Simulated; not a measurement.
Band topology of MoSe2 with spin–orbit coupling, calculated with an electronic-structure code

Space group R3m (No. 160), 3 atoms in the cell of the first input below: a = 6.738 Å, b = 6.738 Å, c = 6.738 Å, α = 28.28°, β = 28.28°, γ = 28.28°.

The structure is a measured one, not always of the ambient phase, with its volume kept and shape and atoms relaxed (pressure 2.8 GPa with this functional, without spin–orbit coupling). Functional: PBE.

Input:

```yaml
crystal:
  lattice:
    - [1.6459478239, 0.9502884192, 6.464412367]
    - [-1.6459478239, 0.9502884192, 6.464412367]
    - [0.0, -1.9005768384, 6.464412367]
  atoms:
    - { symbol: Mo, position: [0.6668375762, 0.6668375762, 0.6668375762] }
    - { symbol: Se, position: [0.2472727986, 0.2472727986, 0.2472727986] }
    - { symbol: Se, position: [0.4196562919, 0.4196562919, 0.4196562919] }
basis:
  ecutwfc: 420
  ecutrho_ratio: 4
kpoints:
  mp_grid: { grid: [6, 6, 6] }
hamiltonian:
  xc: pbe
scf:
  occupations: { method: gaussian, width: 0.05 }
output:
  forces: true
  stress: true
  eigenvalues: true
  populations: true
  topological_invariants: true
magnetization:
  noncollinear: true
  spin_orbit: true
```

```bash
dft run input.yaml --threads 4 --pin off --max-ram 9216MiB --backend cpu --events-out ev --progress --plain --runs-dir out
```

Time: 3.5 min on 4 threads of AMD EPYC (Zen 3) (shared host), peak memory 0.93 GiB.

Without spin–orbit coupling the gap on a 12×12×12 mesh is 0.89 eV. With it, in a separate run (self-consistent on 10×10×10, bands on 14×14×14), a gap of 0.88 eV parts the filled from the empty bands (a gap on a mesh is an upper bound, as the edges may lie between its points, so gaps on unlike meshes don't measure the coupling's effect alone). The indices are those of the lowest 46 bands, and their direct separation from the next band is open. They come from Wilson loops on the time-reversal planes.

Q: The cell is scaled in volume by 0.96 and 1.05 with the atoms carried along. Do the indices change?

A: No.

```
volume ratio  pressure with spin–orbit coupling (GPa)  smallest direct separation sampled (eV)              at k  separation       Z2
        0.96                                      8.7                                    1.499  0.17 -0.50 -0.17        open  (0;000)
        1.00                                      2.8                                    1.407  0.17 -0.50 -0.17        open  (0;000)
        1.05                                     -3.0                                    1.302  0.17 -0.50 -0.17        open  (0;000)
```

Caveats: Kohn–Sham gaps are too small; Z2 indices don't see topology that rests on crystal symmetry, and an even number of inversions cancels; atoms feel forces of up to 0.65 eV/Å at volume ratio 0.96; atoms feel forces of up to 0.66 eV/Å at volume ratio 1.05; the cell shown stands at 2.8 GPa, so it isn't this functional's equilibrium.

MoSe2 in this rhombohedral stacking is an ordinary insulator in the Z2 sense at all three volumes, as expected for a trigonal-prismatic d² semiconductor. The prismatic ligand field and mixing among the Mo d states set one filled d band apart from the empty ones. Spin–orbit coupling splits these bands but is too weak to invert them across so wide a separation.

The smallest sampled direct separation falls steadily on expansion, from 1.499 to 1.302 eV, yet stays far from closing. It lies above the in-plane zone corner, where the band-edge states are mainly Mo d. Longer Mo–Se bonds probably weaken the d–p and d–d mixing that holds these states apart, though the uniform scaling also changes the layer spacing, so the two effects can't be told apart. At the central volume the much smaller overall gap of 0.88 eV points to an indirect semiconductor, as is usual for the bulk. The trivial result doesn't carry over to the distorted octahedral polytype, whose different d-band order can allow inversion.
